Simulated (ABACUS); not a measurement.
# CdS (Hawleyite) (F-43m) in ABACUS: a series of runs, part 2 of 2

ABACUS 3.10.1. Earlier steps stand in the parts before.

**3. Single point, LDA-PW92**

run_abacus.py reads:

```python
"""ABACUS run from a structure file: ASE reads it, the script writes STRU, KPT and INPUT."""
import re
import subprocess
import spglib
from ase import Atoms
from ase.io import read
from ase.units import Bohr

atoms = read("CdS.cif")
cell, frac, numbers = spglib.standardize_cell((atoms.cell[:], atoms.get_scaled_positions(), atoms.numbers), to_primitive=True, symprec=1e-4)
atoms = Atoms(numbers=numbers, cell=cell, scaled_positions=frac, pbc=True)  # the primitive cell
atoms = atoms[(-atoms.numbers).argsort(kind="stable")]  # ABACUS lists atoms element by element
pseudo = {'Cd': 'cd_lda_v1.uspp.F.UPF', 'S': 's_lda_v1.4.uspp.F.UPF'}
orbital = {}
magmoms = None
kmesh = [6, 6, 6]
params = {
    'suffix': 'CdS',
    'calculation': 'scf',
    'basis_type': 'pw',
    'pseudo_dir': './',
    'symmetry': 1,
    'dft_functional': 'LDA_X+LDA_C_PW',
    'ecutwfc': 40,
    'pseudo_rcut': 10,
    'nspin': 1,
    'nbands': 19,
    'ks_solver': 'dav',
    'smearing_method': 'fd',
    'smearing_sigma': 0.00367493,
    'scf_thr': 1e-08,
    'scf_nmax': 100,
    'mixing_type': 'broyden',
    'mixing_beta': 0.7,
    'cal_force': 1,
    'cal_stress': 1,
    'ecutrho': 320,
    'out_chg': 1,
    'kpar': 4,
}

symbols = atoms.get_chemical_symbols()
elements = list(dict.fromkeys(symbols))
lines = ["ATOMIC_SPECIES"] + [f"{e} {atoms.get_masses()[symbols.index(e)]:.4f} {pseudo[e]}" for e in elements]
if orbital:
    lines += ["", "NUMERICAL_ORBITAL"] + [orbital[e] for e in elements]
lines += ["", "LATTICE_CONSTANT", f"{1 / Bohr:.10f}", "", "LATTICE_VECTORS"]
lines += [" ".join(f"{x:.10f}" for x in v) for v in atoms.cell]
lines += ["", "ATOMIC_POSITIONS", "Direct"]
for e in elements:
    lines += ["", e, "0.0", str(symbols.count(e))]
    for i, p in enumerate(atoms.get_scaled_positions(wrap=False)):
        if symbols[i] == e:
            mag = "" if magmoms is None else " mag " + " ".join(str(x) for x in (magmoms[i] if isinstance(magmoms[i], list) else [magmoms[i]]))
            lines.append(" ".join(f"{x:.10f}" for x in p) + " 1 1 1" + mag)
open("STRU", "w").write("\n".join(lines) + "\n")
open("KPT", "w").write("K_POINTS\n0\nGamma\n%d %d %d 0 0 0\n" % tuple(kmesh))
open("INPUT", "w").write("INPUT_PARAMETERS\n" + "".join(f"{k:<20s}{v}\n" for k, v in params.items()))

done = subprocess.run(['mpirun', '-np', '4', 'abacus'])
if done.returncode:
    raise SystemExit(done.returncode)
log = open("OUT.CdS/running_scf.log").read()
print("final energy (eV):", re.findall(r"FINAL_ETOT_IS (\S+)", log))
```

CdS.cif reads:

```cif
data_CdS
_cell_length_a 5.83300000
_cell_length_b 5.83300000
_cell_length_c 5.83300000
_cell_angle_alpha 90.00000000
_cell_angle_beta 90.00000000
_cell_angle_gamma 90.00000000
_space_group_name_H-M_alt 'F-43m'
_space_group_name_Hall 'F -4 2 3'
_space_group_IT_number 216
loop_
_space_group_symop_operation_xyz
'x,y,z'
'y,-x,-z'
'-x,-y,z'
'-y,x,-z'
'x,-y,-z'
'y,x,z'
'-x,y,-z'
'-y,-x,z'
'z,x,y'
'-z,y,-x'
'z,-x,-y'
'-z,-y,x'
'-z,x,-y'
'z,y,x'
'-z,-x,y'
'z,-y,-x'
'y,z,x'
'-x,-z,y'
'-y,z,-x'
'x,-z,-y'
'-y,-z,x'
'x,z,y'
'y,-z,-x'
'-x,z,-y'
'x,y+1/2,z+1/2'
'y,-x+1/2,-z+1/2'
'-x,-y+1/2,z+1/2'
'-y,x+1/2,-z+1/2'
'x,-y+1/2,-z+1/2'
'y,x+1/2,z+1/2'
'-x,y+1/2,-z+1/2'
'-y,-x+1/2,z+1/2'
'z,x+1/2,y+1/2'
'-z,y+1/2,-x+1/2'
'z,-x+1/2,-y+1/2'
'-z,-y+1/2,x+1/2'
'-z,x+1/2,-y+1/2'
'z,y+1/2,x+1/2'
'-z,-x+1/2,y+1/2'
'z,-y+1/2,-x+1/2'
'y,z+1/2,x+1/2'
'-x,-z+1/2,y+1/2'
'-y,z+1/2,-x+1/2'
'x,-z+1/2,-y+1/2'
'-y,-z+1/2,x+1/2'
'x,z+1/2,y+1/2'
'y,-z+1/2,-x+1/2'
'-x,z+1/2,-y+1/2'
'x+1/2,y,z+1/2'
'y+1/2,-x,-z+1/2'
'-x+1/2,-y,z+1/2'
'-y+1/2,x,-z+1/2'
'x+1/2,-y,-z+1/2'
'y+1/2,x,z+1/2'
'-x+1/2,y,-z+1/2'
'-y+1/2,-x,z+1/2'
'z+1/2,x,y+1/2'
'-z+1/2,y,-x+1/2'
'z+1/2,-x,-y+1/2'
'-z+1/2,-y,x+1/2'
'-z+1/2,x,-y+1/2'
'z+1/2,y,x+1/2'
'-z+1/2,-x,y+1/2'
'z+1/2,-y,-x+1/2'
'y+1/2,z,x+1/2'
'-x+1/2,-z,y+1/2'
'-y+1/2,z,-x+1/2'
'x+1/2,-z,-y+1/2'
'-y+1/2,-z,x+1/2'
'x+1/2,z,y+1/2'
'y+1/2,-z,-x+1/2'
'-x+1/2,z,-y+1/2'
'x+1/2,y+1/2,z'
'y+1/2,-x+1/2,-z'
'-x+1/2,-y+1/2,z'
'-y+1/2,x+1/2,-z'
'x+1/2,-y+1/2,-z'
'y+1/2,x+1/2,z'
'-x+1/2,y+1/2,-z'
'-y+1/2,-x+1/2,z'
'z+1/2,x+1/2,y'
'-z+1/2,y+1/2,-x'
'z+1/2,-x+1/2,-y'
'-z+1/2,-y+1/2,x'
'-z+1/2,x+1/2,-y'
'z+1/2,y+1/2,x'
'-z+1/2,-x+1/2,y'
'z+1/2,-y+1/2,-x'
'y+1/2,z+1/2,x'
'-x+1/2,-z+1/2,y'
'-y+1/2,z+1/2,-x'
'x+1/2,-z+1/2,-y'
'-y+1/2,-z+1/2,x'
'x+1/2,z+1/2,y'
'y+1/2,-z+1/2,-x'
'-x+1/2,z+1/2,-y'
loop_
_atom_site_label
_atom_site_type_symbol
_atom_site_symmetry_multiplicity
_atom_site_Wyckoff_symbol
_atom_site_fract_x
_atom_site_fract_y
_atom_site_fract_z
_atom_site_occupancy
Cd1 Cd 4 a 0.0000000000 0.0000000000 0.0000000000 1
S1 S 4 c 0.2500000000 0.2500000000 0.2500000000 1
```

Potentials or basis: GBRV ultrasoft 1.5 LDA, plane waves.

Launch:

```bash
OMP_NUM_THREADS=1 python run_abacus.py > log
```

Results (log left out):

```yaml
Free_energy: -1887.2953 eV
Pressure: -2.4 GPa
Band_gap_on_the_k_mesh: 0.83 eV, direct
```

Levels at points of the mesh, in eV from the valence-band top:
| k point | band 5 | band 6 | band 7 | band 8 | band 9 | band 10 | band 11 | band 12 | band 13 | band 14 |
| --- | --- | --- | --- | --- | --- | --- | --- | --- | --- | --- |
| (0.00, 0.00, 0.00) | -7.27 | -7.27 | 0.00 | 0.00 | 0.00 | 0.83 | 6.30 | 6.30 | 6.30 | 11.03 |
| (0.50, 0.50, 0.50) | -7.23 | -6.89 | -4.55 | -0.78 | -0.78 | 2.73 | 6.81 | 6.81 | 7.19 | 10.69 |
| (0.50, 0.50, 0.00) | -7.18 | -6.82 | -4.09 | -1.95 | -1.95 | 3.30 | 4.14 | 8.90 | 10.50 | 10.50 |

**4. Relaxation of cell and atoms, LDA-PW92**

INPUT reads:

```
INPUT_PARAMETERS
suffix              CdS
calculation         cell-relax
basis_type          pw
pseudo_dir          ./
symmetry            1
dft_functional      LDA_X+LDA_C_PW
ecutwfc             40
pseudo_rcut         10
nspin               1
nbands              13
ks_solver           dav
smearing_method     fd
smearing_sigma      0.00367493
scf_thr             1e-08
scf_nmax            100
mixing_type         broyden
mixing_beta         0.7
cal_force           1
cal_stress          1
ecutrho             320
relax_nmax          60
force_thr_ev        0.005
relax_method        cg
out_stru            1
stress_thr          0.5
kpar                4
```

STRU reads:

```
ATOMIC_SPECIES
Cd 112.4140 cd_lda_v1.uspp.F.UPF
S 32.0600 s_lda_v1.4.uspp.F.UPF

LATTICE_CONSTANT
1.8897261246

LATTICE_VECTORS
0.0000000000 2.9165000000 2.9165000000
2.9165000000 0.0000000000 2.9165000000
2.9165000000 2.9165000000 0.0000000000

ATOMIC_POSITIONS
Direct

Cd
0.0
1
0.0000000000 0.0000000000 0.0000000000 1 1 1

S
0.0
1
0.7500000000 0.7500000000 0.7500000000 1 1 1
```

KPT reads:

```
K_POINTS
0
Gamma
6 6 6 0 0 0
```

Launch:

```bash
OMP_NUM_THREADS=1 mpirun -np 4 abacus > log
```

Hardware: 4 MPI ranks of AMD EPYC 9R45 (Zen 5), shared host.

Results (log left out):

```yaml
Free_energy: -1887.3085 eV
Relaxed_volume: 23.93 Å³/atom
Relaxed_cell: a = 4.075 Å, b = 4.075 Å, c = 4.075 Å, α = 60.00°, β = 60.00°, γ = 60.00°
Space_group_after_relaxing_to_0.05_Å: F-43m (No. 216)
Energy_gained_by_relaxing: 6.6 meV/atom
Ionic_steps: 3
Pressure_after_relaxing: 0.0 GPa
Band_gap_on_the_k_mesh: 0.90 eV, direct
```

The path:
```
step  energy change (eV)  largest force (eV/Å)  pressure (GPa)  volume (Å³)
   1              0.0000                0.0000           -2.31        49.62
   2             -0.0096                0.0000            1.32        47.00
   3             -0.0132                0.0000            0.02        47.86
```

Final structure:
```
Cd S
1.0
     0.00000    2.88168    2.88168
     2.88168    0.00000    2.88168
     2.88168    2.88168    0.00000
Cd S
1 1
Cartesian
  0.0000 0.0000 0.0000
  4.3225 4.3225 4.3225
```

Levels at points of the mesh, in eV from the valence-band top:
| k point | band 5 | band 6 | band 7 | band 8 | band 9 | band 10 | band 11 |
| --- | --- | --- | --- | --- | --- | --- | --- |
| (0.00, 0.00, 0.00) | -7.37 | -7.37 | 0.00 | 0.00 | 0.00 | 0.90 | 6.29 |
| (0.50, 0.50, 0.50) | -7.32 | -6.95 | -4.78 | -0.84 | -0.84 | 2.78 | 6.81 |
| (0.50, 0.50, 0.00) | -7.27 | -6.89 | -4.25 | -2.08 | -2.08 | 3.24 | 4.18 |

Zero-point motion and thermal expansion aren't in these numbers.
